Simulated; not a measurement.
Pressure against volume: Ga₂Pt

```cif
data_structure
_symmetry_space_group_name_H-M 'Fm-3m'
_symmetry_Int_Tables_number 225
_cell_length_a 5.9110
_cell_length_b 5.9110
_cell_length_c 5.9110
_cell_angle_alpha 90.000
_cell_angle_beta 90.000
_cell_angle_gamma 90.000
_cell_volume 206.53
loop_
_atom_site_label
_atom_site_type_symbol
_atom_site_symmetry_multiplicity
_atom_site_Wyckoff_symbol
_atom_site_fract_x
_atom_site_fract_y
_atom_site_fract_z
_atom_site_occupancy
Ga1 Ga 8 c 0.25000 0.75000 0.75000 1
Pt1 Pt 4 a 0.00000 0.00000 0.00000 1
```

The runs use the primitive cell with vectors (0.000, 2.955, 2.955), (2.955, 0.000, 2.955), (2.955, 2.955, 0.000) Å, to which the k mesh refers.

The cell is COD entry 9009033, as deposited and not checked against the literature; nothing was relaxed.

Spin–orbit coupling is left out, though it moves levels of the heavy atoms by tenths of an eV or more.

Levels of theory: DFT, PBEsol, all-electron LAPW, scalar-relativistic; DFT, PBEsol, PAW with the program's default frozen-core files, scalar-relativistic.

For LAPW: a Γ-centred 12×12×12 k mesh, Fermi–Dirac smearing of 0.05 eV, basis error target 1 meV/atom, no spin polarisation. PAW takes a cutoff of 420 eV at this cell (files made with PBE, cores remade for this functional). The runs share mesh, smearing and spin set-up. Plane-wave (PAW) pressures include the program's estimate of the Pulay term.

The cell above is scaled evenly, with fractional coordinates and shape held.

```
V/V(cell)  V (Å³/atom)  P, LAPW (GPa)  P, PAW (GPa)
   0.9400       16.178              ?             ?
   0.9800       16.867           3.51          3.46
   1.0000       17.211           0.63          0.58
   1.0100       17.383          -0.69         -0.73
   1.0400       17.899          -4.13         -4.17
```

Problem. Fill in the row V/V(cell) = 0.9400.

Solution. P, LAPW (GPa) = 10.47, P, PAW (GPa) = 10.41.

Problem. What do Birch–Murnaghan fits to the pressures give?

Solution. LAPW: V0 = 17.29 Å³/atom, B0 = 132 GPa, B0′ = 5.4; PAW: V0 = 17.29 Å³/atom, B0 = 132 GPa, B0′ = 5.4.

PAW's V0 lies -0.03 % from the all-electron value and its B0 0.1 %. Symmetry fixes shape and coordinates here, so this is the relaxed modulus.

Timing: 10 timed runs behind this (inputs of 3 atoms) took 7.7 s to 2.4 min of wall time each (median 57 s), on one thread of Arm Neoverse V1. Launch command: `dft run input.yaml --threads 1 --pin off --max-ram 4096MiB --backend cpu --events-out ev --progress --plain --runs-dir out`. The hosts were shared with other jobs. The program was a development build.
